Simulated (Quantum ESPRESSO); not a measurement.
# LiO (Pm-3m) in Quantum ESPRESSO: notebook, part 3 of 3

Quantum ESPRESSO 7.5.

## Step 5: Phonons, LDA

File pw.in:

```
&CONTROL
  calculation = 'scf'
  prefix = 'pwscf'
  outdir = './tmp'
  pseudo_dir = './pseudo'
  tprnfor = .true.
  tstress = .true.
  disk_io = 'low'
/
&SYSTEM
  ibrav = 0
  A = 2.538121
  nat = 2
  ntyp = 2
  ecutwfc = 84
  nbnd = 10
  occupations = 'smearing'
  smearing = 'mv'
  degauss = 0.01469973
/
&ELECTRONS
  conv_thr = 4d-10
  electron_maxstep = 120
  mixing_beta = 0.5
/
ATOMIC_SPECIES
O     15.9990 O.upf
Li     6.9400 Li.upf
CELL_PARAMETERS alat
   1.0000000000    0.0000000000    0.0000000000
   0.0000000000    1.0000000000    0.0000000000
   0.0000000000    0.0000000000    1.0000000000
ATOMIC_POSITIONS alat
O      0.0000000000    0.0000000000    0.0000000000
Li     0.5000000000    0.5000000000    0.5000000000
K_POINTS automatic
10 10 10 0 0 0
```

File scf2.in:

```
&CONTROL
  calculation = 'scf'
  prefix = 'pwscf'
  outdir = './tmp'
  pseudo_dir = './pseudo'
  tprnfor = .true.
  tstress = .true.
  disk_io = 'low'
/
&SYSTEM
  ibrav = 0
  A = 2.538121
  nat = 2
  ntyp = 2
  ecutwfc = 84
  nbnd = 10
  occupations = 'smearing'
  smearing = 'mv'
  degauss = 0.01469973
/
&ELECTRONS
  conv_thr = 1d-13
  electron_maxstep = 120
  mixing_beta = 0.5
  startingpot = 'file'
  startingwfc = 'file'
/
ATOMIC_SPECIES
O     15.9990 O.upf
Li     6.9400 Li.upf
CELL_PARAMETERS alat
   1.0000000000    0.0000000000    0.0000000000
   0.0000000000    1.0000000000    0.0000000000
   0.0000000000    0.0000000000    1.0000000000
ATOMIC_POSITIONS alat
O      0.0000000000    0.0000000000    0.0000000000
Li     0.5000000000    0.5000000000    0.5000000000
K_POINTS automatic
10 10 10 0 0 0
```

File ph.in:

```
phonons of LiO
&INPUTPH
  prefix = 'pwscf'
  outdir = './tmp'
  tr2_ph = 1d-16
  fildyn = 'dyn'
  niter_ph = 60
  alpha_mix(1) = 0.4
/
0.0000000000 0.5000000000 0.0000000000
```

Potentials or basis: PseudoDojo 0.4.1 SR LDA standard.

Started as:

```console
$ OMP_NUM_THREADS=1 pw.x -in pw.in > pw.out
$ OMP_NUM_THREADS=1 pw.x -in scf2.in > scf2.out
$ OMP_NUM_THREADS=1 ph.x -in ph.in > ph.out
```

pw.out:

```text
This program is part of the open-source Quantum ESPRESSO suite
     for quantum simulation of materials; please cite
[... 9 lines left out ...]
     --------------------
     sticks:   dense  smooth     PW     G-vecs:    dense   smooth      PW
     Sum         609     609    193                11459    11459    2007

     Using Slab Decomposition

     bravais-lattice index     =            0
     lattice parameter (alat)  =       4.7964  a.u.
     unit-cell volume          =     110.3401 (a.u.)^3
     number of atoms/cell      =            2
     number of atomic types    =            2
     number of electrons       =         9.00
     number of Kohn-Sham states=           10
     kinetic-energy cutoff     =      84.0000  Ry
     charge density cutoff     =     336.0000  Ry
     scf convergence threshold =      4.0E-10
     mixing beta               =       0.5000
     number of iterations used =            8  plain     mixing
     Exchange-correlation= SLA  PW   NOGX NOGC
                           (   1   4   0   0   0   0   0)

     celldm(1)=   4.796354  celldm(2)=   0.000000  celldm(3)=   0.000000
     celldm(4)=   0.000000  celldm(5)=   0.000000  celldm(6)=   0.000000

     crystal axes: (cart. coord. in units of alat)
               a(1) = (   1.000000   0.000000   0.000000 )
               a(2) = (   0.000000   1.000000   0.000000 )
               a(3) = (   0.000000   0.000000   1.000000 )

     reciprocal axes: (cart. coord. in units 2 pi/alat)
               b(1) = (  1.000000  0.000000  0.000000 )
               b(2) = (  0.000000  1.000000  0.000000 )
               b(3) = (  0.000000  0.000000  1.000000 )

     PseudoPot. # 1 for O  read from file:
     O.upf
     Pseudo is Norm-conserving + core correction, Zval =  6.0
     Generated using ONCVPSP code by D. R. Hamann
     Using radial grid of  926 points,  5 beta functions with:
                l(1) =   0
                l(2) =   0
                l(3) =   1
                l(4) =   1
                l(5) =   2

     PseudoPot. # 2 for Li read from file:
     Li.upf
     Pseudo is Norm-conserving, Zval =  3.0
     Generated using ONCVPSP code by D. R. Hamann
     Using radial grid of 1944 points,  4 beta functions with:
                l(1) =   0
                l(2) =   0
                l(3) =   1
                l(4) =   1

     atomic species   valence    mass     pseudopotential
     O                 6.00    15.99900     O ( 1.00)
     Li                3.00     6.94000     Li( 1.00)

     48 Sym. Ops., with inversion, found

   Cartesian axes

     site n.     atom                  positions (alat units)
         1        O      tau(   1) = (   0.0000000   0.0000000   0.0000000  )
         2        Li     tau(   2) = (   0.5000000   0.5000000   0.5000000  )

     number of k points=    56  Marzari-Vanderbilt smearing, width (Ry)=  0.0147
                       cart. coord. in units 2pi/alat
        k(    1) = (   0.0000000   0.0000000   0.0000000), wk =   0.0020000
        k(    2) = (   0.0000000   0.0000000   0.1000000), wk =   0.0120000
        k(    3) = (   0.0000000   0.0000000   0.2000000), wk =   0.0120000
        k(    4) = (   0.0000000   0.0000000   0.3000000), wk =   0.0120000
        k(    5) = (   0.0000000   0.0000000   0.4000000), wk =   0.0120000
        k(    6) = (   0.0000000   0.0000000  -0.5000000), wk =   0.0060000
[... 48 lines left out ...]
        k(   55) = (   0.4000000  -0.5000000  -0.5000000), wk =   0.0120000
        k(   56) = (  -0.5000000  -0.5000000  -0.5000000), wk =   0.0020000

     Dense  grid:    11459 G-vectors     FFT dimensions: (  27,  27,  27)

     Initial potential from superposition of free atoms

     starting charge       8.9953, renormalised to       9.0000
     Starting wfcs are    6 randomized atomic wfcs +    4 random wfcs

     Self-consistent Calculation

     iteration #  1     ecut=    84.00 Ry     beta= 0.50
     Davidson diagonalization with overlap
     ethr =  1.00E-02,  avg # of iterations =  5.3

     Threshold (ethr) on eigenvalues was too large:
     Diagonalizing with lowered threshold

     Davidson diagonalization with overlap
     ethr =  3.96E-04,  avg # of iterations =  1.2

     total energy              =     -47.22397179 Ry
     estimated scf accuracy    <       0.03517483 Ry

     iteration #  2     ecut=    84.00 Ry     beta= 0.50
     Davidson diagonalization with overlap
     ethr =  3.91E-04,  avg # of iterations =  1.6
[... 36 lines left out ...]
     total energy              =     -47.23185894 Ry
     estimated scf accuracy    <          5.4E-10 Ry

     iteration #  8     ecut=    84.00 Ry     beta= 0.50
     Davidson diagonalization with overlap
     ethr =  5.96E-12,  avg # of iterations =  2.0

     End of self-consistent calculation

          k = 0.0000 0.0000 0.0000 (  1365 PWs)   bands (ev):

   -39.0334 -14.1441   2.9190   2.9190   2.9190  11.7099  20.0135  20.0135
    23.4221  23.4221

          k = 0.0000 0.0000 0.1000 (  1394 PWs)   bands (ev):

   -39.0276 -14.0728   2.4400   2.9717   2.9717  11.9209  19.2693  20.2445
    23.3042  23.3042
[... 258 lines left out ...]
   -38.8844 -11.5937   0.4819   0.8137   1.0122  12.9727  13.2166  13.2679
    27.1124  27.1863

          k = 0.4000-0.5000-0.5000 (  1432 PWs)   bands (ev):

   -38.8801 -11.5004   0.6286   0.6286   1.0647  12.7046  12.9181  12.9181
    27.2429  27.6006

          k =-0.5000-0.5000-0.5000 (  1472 PWs)   bands (ev):

   -38.8757 -11.4103   0.7905   0.7905   0.7905  12.5183  12.5183  12.5183
    27.7621  27.7622

     the Fermi energy is     3.1134 ev

!    total energy              =     -47.23185894 Ry
     estimated scf accuracy    <          3.1E-12 Ry
     smearing contrib. (-TS)   =      -0.00023638 Ry
     internal energy E=F+TS    =     -47.23162256 Ry

     The total energy is F=E-TS. E is the sum of the following terms:
     one-electron contribution =     -12.68206860 Ry
     hartree contribution      =       9.37015507 Ry
     xc contribution           =     -11.28073038 Ry
     ewald contribution        =     -32.63897865 Ry

     convergence has been achieved in   8 iterations

     Forces acting on atoms (cartesian axes, Ry/au):

     atom    1 type  1   force =     0.00000000    0.00000000    0.00000000
     atom    2 type  2   force =     0.00000000    0.00000000    0.00000000

     Total force =     0.000000     Total SCF correction =     0.000000

     Computing stress (Cartesian axis) and pressure

          total   stress  (Ry/bohr**3)                   (kbar)     P=     -129.26
  -0.00087866   0.00000000   0.00000000         -129.26        0.00        0.00
   0.00000000  -0.00087866   0.00000000            0.00     -129.26        0.00
   0.00000000   0.00000000  -0.00087866            0.00        0.00     -129.26

=------------------------------------------------------------------------------=
   JOB DONE.
=------------------------------------------------------------------------------=
```

scf2.out:

```text
This program is part of the open-source Quantum ESPRESSO suite
     for quantum simulation of materials; please cite
[... 9 lines left out ...]
     --------------------
     sticks:   dense  smooth     PW     G-vecs:    dense   smooth      PW
     Sum         609     609    193                11459    11459    2007
[... 462 lines left out ...]
  -0.00087864   0.00000000   0.00000000         -129.25        0.00        0.00
   0.00000000  -0.00087864   0.00000000            0.00     -129.25        0.00
   0.00000000   0.00000000  -0.00087864            0.00        0.00     -129.25

=------------------------------------------------------------------------------=
   JOB DONE.
=------------------------------------------------------------------------------=
```

Run time: 2.8 min. Hardware: 1 thread of Intel Xeon 6975P-C (Granite Rapids), shared host; peak memory 0.09 GiB.

Results:

- Free energy: -642.6222 eV
- Pressure after relaxing: -12.9 GPa
- Band gap on the k mesh: none (metal or under the smearing width)
- Highest phonon frequency at the q point run: 391 cm⁻¹

Phonon frequencies in cm⁻¹ (negative: imaginary):
| q point | frequencies |
| --- | --- |
| (0.000, 0.500, 0.000) | 107 107 192 192 311 391 |

Phonon modes at q = (0.000, 0.500, 0.000) in reciprocal lattice units:
```tsv
mode	symmetry	cm⁻¹
1	E_g	107
2	E_g	107
3	E_u	192
4	E_u	192
5	A_2u	311
6	A_1g	391
```

Caveat: the mesh is thin for the phonons of a metal; the cell is more than 3 GPa from zero pressure, which shifts response properties; an odd number of electrons without spin polarisation forces a metal; a magnetic or distorted state may lie lower.
